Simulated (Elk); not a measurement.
## Band table of AlAu

```
cell (Å)
  3.2239 0.0000 0.0000
  0.0000 3.2239 0.0000
  0.0000 0.0000 3.2239
atom  nuclear charge  fractional position
  1  13.00  0.0000 0.0000 0.0000
  2  79.00  0.5000 0.5000 0.5000
```

The cell is Materials Project entry mp-10871, used as a structure alone.

All numbers are PBEsol results (scalar-relativistic) from Elk 11.2.3 (with local patches), with a Γ-centred 10×10×10 k mesh, Fermi–Dirac smearing of 0.054 eV, R·Kmax = 7.5, lmax = 8, sphere radii Al 2.20, Au 2.80 bohr, no spin polarisation. Methods: all-electron APW+lo with Dirac cores.

This run: 0.3 electrons a cell added on a uniform background.

Spin–orbit coupling is left out of the bands (the Dirac cores keep it), which matters for the heavy atoms. Elk's basis wasn't converged run by run.

Path points, in fractions of the reciprocal vectors: Γ (0.000, 0.000, 0.000), X (0.000, 0.500, 0.000), M (0.500, 0.500, 0.000), R (0.500, 0.500, 0.500). The distance column jumps between branches of the path. Levels in eV from the Fermi level; bands 14 to 26, counted from the lowest band of the run. The gap is zero.

```
# k(1/Å) point b14 b15 b16 b17 b18 b19 b20 b21 b22 b23 b24 b25 b26
0.000 Γ -11.74 -6.90 -6.90 -4.98 -4.98 -4.98 2.42 2.42 2.42 6.29 7.33 7.33 16.29
0.195 - -11.57 -6.87 -6.84 -5.08 -5.08 -4.97 1.26 2.68 2.68 6.69 7.15 8.44 15.43
0.390 - -11.10 -6.78 -6.71 -5.33 -5.33 -4.94 -0.64 3.40 3.40 6.69 7.00 11.04 13.23
0.585 - -10.34 -6.68 -6.67 -5.60 -5.60 -4.90 -2.29 4.46 4.46 6.15 7.40 11.06 11.06
0.780 - -9.39 -7.07 -6.58 -5.81 -5.81 -4.88 -3.29 5.72 5.78 5.78 8.01 9.10 9.10
0.974 X -8.69 -7.61 -6.54 -5.88 -5.88 -4.86 -3.58 5.57 7.12 7.12 7.55 7.55 8.74
1.169 - -8.51 -7.71 -6.47 -5.86 -5.71 -4.95 -3.58 4.86 5.48 7.26 7.45 7.48 10.10
1.364 - -8.03 -7.93 -6.24 -5.81 -5.28 -5.16 -3.56 3.21 3.39 7.29 7.65 8.40 11.56
1.559 - -8.16 -7.41 -5.78 -5.74 -5.40 -4.71 -3.55 1.07 1.95 7.05 8.49 9.85 11.23
1.754 - -8.32 -6.95 -5.68 -5.59 -4.96 -4.15 -3.61 -0.73 0.84 6.84 9.57 10.65 11.66
1.949 M -8.37 -6.80 -5.65 -5.65 -4.13 -3.89 -3.89 -1.61 0.39 6.76 10.40 10.40 11.86
2.179 - -8.33 -6.99 -5.64 -5.61 -4.89 -4.80 -3.00 -0.90 1.19 6.83 9.43 10.71 11.46
2.408 - -8.73 -7.14 -5.62 -5.61 -5.57 -5.49 -1.89 -0.51 3.50 6.48 8.51 10.47 11.61
2.638 - -9.83 -6.79 -6.18 -5.86 -5.43 -5.32 -0.67 -0.16 5.17 5.89 8.66 11.39 12.44
2.868 - -10.85 -6.73 -6.58 -5.53 -5.24 -5.15 0.52 0.61 3.77 6.75 10.06 10.20 11.11
3.097 - -11.51 -6.85 -6.82 -5.13 -5.06 -5.02 1.62 1.82 2.78 6.90 7.89 8.16 14.53
3.327 Γ -11.74 -6.90 -6.90 -4.98 -4.98 -4.98 2.42 2.42 2.42 6.29 7.33 7.33 16.29
3.568 - -11.49 -6.83 -6.83 -5.11 -5.07 -5.07 1.83 2.09 2.09 7.52 7.87 7.87 15.00
3.809 - -10.76 -6.61 -6.61 -5.43 -5.33 -5.33 1.06 1.45 1.45 9.10 9.10 9.70 11.88
4.050 - -9.65 -6.35 -6.35 -5.72 -5.66 -5.66 0.66 0.92 0.92 7.74 9.00 9.00 12.19
4.291 - -8.48 -6.55 -6.55 -5.49 -5.46 -5.46 0.45 0.63 0.63 5.16 6.99 6.99 12.88
4.533 - -7.81 -6.99 -6.99 -4.88 -4.88 -4.10 0.11 0.52 0.52 3.39 5.11 5.11 9.00
4.774 - -7.54 -7.32 -7.32 -4.33 -4.33 -1.76 -0.47 0.52 0.52 2.56 3.75 3.75 5.30
5.015 R -7.44 -7.44 -7.44 -4.08 -4.08 -0.83 0.53 0.53 0.53 1.75 3.23 3.23 3.23
5.245 - -7.54 -7.35 -7.30 -4.40 -4.22 -1.29 -0.83 -0.02 1.06 2.54 3.28 4.39 4.87
5.474 - -7.74 -7.09 -6.96 -5.04 -4.84 -2.81 -2.09 0.81 2.34 2.78 3.42 6.50 8.25
5.704 - -7.88 -6.94 -6.72 -5.67 -5.56 -3.46 -3.35 2.30 3.22 3.69 3.92 8.83 12.05
5.934 - -7.88 -7.76 -6.32 -6.15 -5.33 -4.64 -3.51 4.11 4.12 4.18 5.48 10.60 11.06
6.163 - -8.44 -7.73 -6.44 -6.00 -5.52 -4.99 -3.57 4.94 5.63 6.04 6.67 8.73 10.07
6.393 X -8.69 -7.61 -6.54 -5.88 -5.88 -4.86 -3.58 5.57 7.12 7.12 7.55 7.55 8.74
7.771 R -7.44 -7.44 -7.44 -4.08 -4.08 -0.83 0.53 0.53 0.53 1.75 3.23 3.23 3.23
8.015 - -7.60 -7.28 -7.28 -4.58 -4.09 -0.60 -0.57 -0.41 -0.41 3.48 3.93 4.39 4.39
8.258 - -7.95 -6.82 -6.82 -5.62 -4.11 -1.88 -1.88 -1.28 -0.07 4.31 6.51 6.51 7.30
8.502 - -8.26 -6.48 -6.14 -6.14 -4.12 -3.19 -3.19 -1.54 0.28 5.73 8.85 8.85 11.00
8.745 M -8.37 -6.80 -5.65 -5.65 -4.13 -3.89 -3.89 -1.61 0.39 6.76 10.40 10.40 11.86
```

Time and hardware: the Elk run behind this (2 atoms in its input) took 26 s on one thread of Arm Neoverse V2. The command was `OMP_NUM_THREADS=1 elk`. The host was shared with other jobs.
